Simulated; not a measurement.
A film clamped to a substrate in Al

Level of theory: DFT PBE, scalar-relativistic, plane waves, PAW. Settings: plane waves to 420 eV, k-mesh 20×20×20 (Γ-centred), Gaussian smearing 0.15 eV. No spin polarisation. Energies are free energies at this smearing, counted from the undisturbed cell; pressure is positive in compression.

The starting cell (as given, not relaxed at this level; it stands at -0.4 GPa):

```
CELL_PARAMETERS angstrom
0.00000 2.02398 2.02398
2.02398 0.00000 2.02398
2.02398 2.02398 0.00000
ATOMIC_POSITIONS crystal
Al 0.00000 0.00000 0.00000
```

The cell (1 atom, V0 = 16.58 Å³) is strained by p along both x and y and by q along z, fractional coordinates fixed. τp = (1/V0) ∂E/∂p = (σxx + σyy)(1 + p)(1 + q) and τq = (1/V0) ∂E/∂q = σzz(1 + p)², with tension positive.

| p | q | ΔE (meV/atom) | τp (GPa) | τq (GPa) |
| --- | --- | --- | --- | --- |
| 0.000 | 0.000 | 0.00 | 0.83 | 0.42 |
| -0.040 | 0.000 | 27.82 | -15.72 | -4.67 |
| 0.040 | 0.000 | 26.52 | 11.85 | 4.81 |
| 0.000 | -0.040 | 7.00 | -4.56 | -4.57 |
| 0.000 | 0.040 | 9.70 | 5.25 | 4.19 |

Get the second derivatives of the energy density.

Central differences give A = ∂τp/∂p = 345 GPa (C11 + C22 + 2 C12), C = ∂τq/∂q = 109 GPa (C33) and the cross term B = ∂τq/∂p = 118 GPa (C13 + C23); ∂τp/∂q = 123 GPa must equal B, and any difference shows higher-order terms. Steps this large leave an error of some per cent of A or C in all of these, which can swamp a small B. The ions are clamped. In a cubic crystal C11 = C = 109, C12 = B/2 = 59 GPa and A should be 2(C11 + C12) = 337 GPa; the bulk modulus is (C11 + 2 C12)/3 = 76 GPa.

A film of this crystal grows with z along the normal on a substrate that imposes p. How does its thickness respond, and what does the misfit cost?

Count p and q from the stress-free cell. A free surface needs τq = 0, so q = −(B/C) p = -1.08 p. The energy density left is (A − B²/C) p²/2 = M p², with the biaxial modulus M = 108 GPa; a misfit of 1 % costs 1.12 meV/atom, against 1.78 meV/atom if the thickness were held.

In a metal these slopes depend on the k mesh and the smearing.

Under in-plane tension the film thins by slightly more than the strain along either in-plane axis, yet its volume still grows, since constant volume would require q = −2p. Relaxing the thickness therefore relieves only part of the dilation, but it lowers the cost of a 1 % misfit from 1.78 to 1.12 meV/atom. This fits a nearly-free-electron metal, in which the electron gas and ion cores resist volume change while weakly directional bonding leaves only moderate resistance to tetragonal shear.

Both stresses change more in compression than in extension, whichever strain is applied, as expected when shorter distances raise the electronic kinetic energy and core repulsion. The harmonic misfit energy thus probably underestimates the cost of large compressive misfits and overestimates that of tensile ones. Clamping the ions costs nothing here, because a one-atom basis has no internal displacement to relax. The results describe coherent bulk-like (001) layers, and leave open when dislocations would relieve the misfit or how surface stress alters very thin films.

Time and hardware: 25 of the runs behind this (PBE single point) took 1.5 to 5.1 s of wall time each (median 4.1 s), on one thread of Arm Neoverse V1 or Intel Xeon Platinum 8488C (Sapphire Rapids). Launch command: `dft run input.yaml --threads 1 --pin off --max-ram 2560MiB --backend cpu --events-out ev --progress --plain --runs-dir out`. The hosts were shared, and the program was a development build.
